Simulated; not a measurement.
## CeMg: all-electron results

```xyz
2
Lattice="3.8387 0.0000 0.0000 0.0000 3.8387 0.0000 0.0000 0.0000 3.8387" Properties=species:S:1:pos:R:3 pbc="T T T"
Ce    1.9194    1.9194    1.9194
Mg    0.0000    0.0000    0.0000
```

Atom numbers follow the list: Ce1, Mg2.

The cell is the one relaxed in the Materials Project (mp-1062), not relaxed further here; entries there can be hypothetical.

Semilocal functionals without a Hubbard term describe localised f shells poorly; where the shell is localised, the real material differs.

No spin–orbit coupling, which matters for the heavy atoms here.

All numbers are computed: DFT, r2SCAN, all-electron LAPW, scalar-relativistic; DFT, r2SCAN, PAW with the program's default frozen-core files, scalar-relativistic.

For LAPW: a Γ-centred 10×10×10 k mesh, Fermi–Dirac smearing of 0.03 eV, basis error target 0.25 meV/atom, no spin polarisation. PAW takes a cutoff of 500 eV at this cell (files made with PBE, cores remade for this functional). The runs share mesh, smearing and spin set-up. Values come from LAPW unless marked.

```json
{
 "Bader charges (from the PAW run)": "Ce1 +0.49, Mg2 -0.49 e",
 "Volume per atom": "28.28 Å³"
}
```

Question: Give the computed value. Löwdin charges (with 0.30 e of the cell spilling out of the atomic basis, so their sizes and signs hang on that basis).

Answer: Ce1 -0.80, Mg2 1.09 e.

Question: Give the computed value. Band gap.

Answer: None at this level of theory (metallic, semimetallic, or a small gap that the functional closes).

Question: Density of states at the Fermi level (0.2 eV bin): what does the calculation give?

Answer: 0.27 states/eV per cell.

Question: Give the computed value. Pressure at this cell.

Answer: -6.7 kbar.

Cost: of two timed runs behind this (inputs of 2 atoms), the shorter took 28 s of wall time and the longer 32 s, on one thread (processor not recorded). The program was a development build.
